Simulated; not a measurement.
# RhPb$_{2}$: do energies and stresses tell the same story?

Level of theory: DFT r2SCAN, scalar-relativistic, plane waves, PAW.

Plane waves to 500 eV, a k mesh through Γ of 8×8×8 on the computed 6-atom cell and Gaussian smearing (0.10 eV); no spin polarisation.

Relaxed cell: I4/mcm, a = 6.726 Å, b = 6.726 Å, c = 5.879 Å, α = 90.00°, β = 90.00°, γ = 90.00°, 6 atoms in the primitive cell. Whether it is the stable form of this composition wasn't checked.

Energies at zero smearing and pressures from the stress tensor, at volumes with shape and atoms relaxed:
```tsv
V (Å³/atom)	E − E(first) (meV/atom)	P (GPa)
20.829	0.00	6.70
21.494	-19.81	3.05
22.159	-25.86	0.03
22.823	-20.57	-2.46
23.488	-5.91	-4.51
```

Check P = −dE/dV between neighbouring volumes, and get the bulk modulus from the pressures alone.

With 1 eV/Å³ = 160.2 GPa:
| middle V (Å³/atom) | −ΔE/ΔV (GPa) | mean P (GPa) |
| --- | --- | --- |
| 21.162 | 4.775 | 4.871 |
| 21.826 | 1.458 | 1.537 |
| 22.491 | -1.276 | -1.214 |
| 23.156 | -3.532 | -3.482 |

The two differ by 0.10 GPa at most. The mean of two end pressures misses the average over a step by about ΔV² P″/12, up to 0.06 GPa here; with that taken off 0.04 GPa remains. The stress is the derivative of the free energy, not of the energy at zero smearing, and with free energies 0.01 GPa remains. Around V = 22.159 Å³/atom, the two neighbours give B = −V ΔP/ΔV = 22.159 × 5.50 / 1.330 = 91.7 GPa, against B0 = 90.9 GPa from the Birch–Murnaghan fit of the energies.

Spin–orbit coupling is left out, which can shift energies with elements as heavy as these.

Cost: 6 runs of about 25 core-minutes in all, on Arm Neoverse V1 (shared hosts).